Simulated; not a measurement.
Input and command of a plane-wave DFT calculation:

```yaml
crystal:
  lattice:
    - [3.28225556, 0.0, 0.0]
    - [0.0, 3.28225556, 0.0]
    - [0.0, 0.0, 3.28225556]
  atoms:
    - { symbol: Fe, position: [0.0, 0.0, 0.0], spin: 4.0 }
    - { symbol: Co, position: [0.5, 0.5, 0.0], spin: 3.0 }
    - { symbol: Co, position: [0.5, 0.0, 0.5], spin: -3.0 }
    - { symbol: Co, position: [0.0, 0.5, 0.5], spin: -3.0 }
basis:
  ecutwfc: 420
kpoints:
  mp_grid: { grid: [12, 12, 12] }
hamiltonian:
  xc: pbe
scf:
  occupations: { method: gaussian, width: 0.1 }
  lower_state_search: "off"
output:
  forces: true
  stress: true
  eigenvalues: true
  populations: true
magnetization:
  spin_polarized: true
```

```bash
dft run input.yaml --threads 1 --pin off --max-ram 2560MiB --backend cpu --events-out ev --progress --plain --runs-dir out
```

Processor: Intel(R) Xeon(R) 6975P-C (Granite Rapids), 1 thread, on a host shared with other jobs.

Problem. How long does it run, and how much memory does it take?

Solution. About 47 s on 1 thread of Intel(R) Xeon(R) 6975P-C (Granite Rapids) (shared host), peak memory 0.73 GiB. It solves 48 bands at 196 k points (the mesh reduced by the symmetry that the task leaves, which can be less than the crystal's) with about 739 plane waves, in 28 SCF iterations.
